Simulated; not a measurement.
The system is MnSe.

```
Se Mn
1.0
     0.00000    2.91000    2.91000
     2.91000    0.00000    2.91000
     2.91000    2.91000    0.00000
Se Mn
1 1
Direct
  0.75000 0.75000 0.75000
  0.00000 0.00000 0.00000
```

Base run:

| Property | Result |
| --- | --- |
| Program | unnamed code |
| Functional | r2SCAN |
| Potentials or basis | all-electron LAPW, scalar-relativistic |
| Cutoff | 285 eV (chosen from the basis error) |
| Basis error allowed | 0.001 eV/atom |
| k mesh | 8 × 8 × 8 |
| Occupations | fermi-dirac, width 0.05 eV |
| Spin | collinear spin, ferromagnetic start |
| Starting moments | [0.0, 4.0] μB |

Its results: pressure 3.3 GPa; net moment 5.00 μB per cell; site moments Se +0.10; Mn +4.53 μB.

Problem. The run is repeated on the same cell with these changes: functional from r2SCAN to PBEsol. What comes out?

Solution. Pressure -0.3 GPa; net moment 4.87 μB per cell; site moments Se +0.10; Mn +4.35 μB.

Caveats: a cell with one magnetic atom can't hold antiferromagnetic order, which such compounds often take.

Wall-clock times with 2 atoms in the input: PBEsol band structure, 28 s; r2SCAN band structure, 43 s. They ran on 2 threads of Arm Neoverse V1. The times give a sense of scale, and aren't a controlled comparison. The hosts were shared, and the program was a development build.
